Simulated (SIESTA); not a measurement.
Crystal: HfTe2.

```
Hf Te
1.0
     3.99240    0.00000    0.00000
    -1.99620    3.45752    0.00000
     0.00000    0.00000    7.03236
Hf Te
1 2
Direct
  0.00000 0.00000 0.00000
  0.66667 0.33333 0.75270
  0.33333 0.66667 0.24730
```

The cell is a database's computed one.

* Program: SIESTA 5.4.2
* Task: relaxation of the atoms
* Functional: LDA
* Potentials or basis: PseudoDojo 0.4 stringent (PBE files, fully relativistic)
* Basis: SZP (energy shift 0.002 Ry)
* Grid cutoff: 800 Ry
* Energy shift: 0.002 Ry
* k mesh: 6 × 6 × 3
* Occupations: fermi-dirac, width 0.05 eV
* Spin: non-collinear spin, ferromagnetic start, spin-orbit coupling
* Starting moments: [[0.5, 0.0, 0.0], [0.0, 0.0, 0.0], [0.0, 0.0, 0.0]] μB

At the start: volume 32.36 Å³/atom.

**Question.** Where does the relaxation end?

**Answer.** Over 16 steps the energy falls by 519.1 meV/atom; space group P-3m1 (No. 164, to 0.05 Å); moment 0.00 μB per cell.

The path:
| step | energy change (eV) | largest force (eV/Å) |
| --- | --- | --- |
| 1 | 0.0000 | 4.2813 |
| 2 | -0.3617 | 3.9132 |
| 3 | -1.0431 | 2.8410 |
| 4 | -1.4643 | 1.3078 |
| 5 | -1.5411 | 0.5836 |
| 6 | -1.5472 | 0.4590 |
| 7 | -1.5526 | 0.3167 |
| 8 | -1.5565 | 0.1400 |
| 9 | -1.5570 | 0.0633 |
| 10 | -1.5571 | 0.0602 |
| 11 | -1.5571 | 0.0563 |
| 12 | -1.5571 | 0.0511 |
| 13 | -1.5572 | 0.0442 |
| 14 | -1.5572 | 0.0360 |
| 15 | -1.5573 | 0.0269 |
| 16 | -1.5573 | 0.0178 |

Final structure:
```xyz
3
Lattice="3.9924 0.0000 0.0000 -1.9962 3.4575 0.0000 0.0000 0.0000 7.0324" Properties=species:S:1:pos:R:3 pbc="T T T"
Hf    0.0000    0.0000    0.0000
Te    1.9962    1.1525    5.6069
Te    0.0000    2.3050    1.4254
```

Caveat: the potentials were made for another functional, which shifts forces and pressure; short orbitals over semicore shells can move pressures by several GPa; the basis of atomic orbitals isn't converged, which shifts pressures, moduli and gaps.

Time and hardware: the LDA relaxation with spin-orbit coupling behind this (3 atoms in its input) needed 25 min of wall time on one thread of Arm Neoverse V1. The command was `siesta < HfTe2.fdf > HfTe2.out 2>&1`. The host was shared, so the time is rough.
